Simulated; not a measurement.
A surface is cut from this relaxed crystal of InP:

```cif
data_structure
_symmetry_space_group_name_H-M 'P 1'
_symmetry_Int_Tables_number 1
_cell_length_a 4.1704
_cell_length_b 4.1704
_cell_length_c 6.8440
_cell_angle_alpha 90.000
_cell_angle_beta 90.000
_cell_angle_gamma 120.000
_cell_volume 103.09
loop_
_atom_site_label
_atom_site_type_symbol
_atom_site_fract_x
_atom_site_fract_y
_atom_site_fract_z
_atom_site_occupancy
In1 In 0.66667 0.33333 0.50023 1
In2 In 0.33333 0.66667 0.00023 1
P1 P 0.66667 0.33333 0.87477 1
P2 P 0.33333 0.66667 0.37477 1
```

Miller indices refer to the conventional cell of P6_3mc (No. 186), a = 4.170 Å, b = 4.170 Å, c = 6.844 Å, α = 90.00°, β = 90.00°, γ = 120.00°. The bulk's gap is 1.10 eV.

Level of theory: DFT r2SCAN, scalar-relativistic, plane waves, PAW. Cutoff 500 eV, Gaussian smearing of 0.05 eV, no spin polarisation. A dipole correction acts along the normal.

This cut of an insulator is polar or leaves open shells, so the slab is metallic here; real surfaces compensate by reconstruction or adsorbates.

A relaxed slab with low-index faces, about a nanometre thick, has these properties:

```json
{"Surface energy (mean of both faces)": "1.33 J/m²", "Gap of the slab on the mesh": "none (metal or semimetal)", "Work function": "3.32 eV (top), 6.37 eV (bottom)", "Dipole of the slab along +c, per cell": "0.25 e·Å"}
```

(1) Which low-index plane was cut, and which atoms end it?

Results:

(1) The (001) plane, with In in the top plane and P in the bottom one as cut, before relaxation. The planes from bottom to top: P, In, P, In, P, In, P, In.

The reference crystal is the wurtzite form of InP, which isn't its usual structure.

Wall times, where recorded: r2SCAN cell relaxation (4 atoms), 93 s; r2SCAN single point (8 atoms), 2.9 min; r2SCAN relaxation (8 atoms), 10 min. They ran on one thread of Intel Xeon at 2.5 GHz (Skylake/Cascade Lake). Launch command: `dft run input.yaml --threads 1 --pin off --max-ram 2560MiB --backend cpu --events-out ev --progress --plain --runs-dir out`. The times give a sense of scale, and aren't a controlled comparison. The hosts were shared with other jobs. The program was a development build.
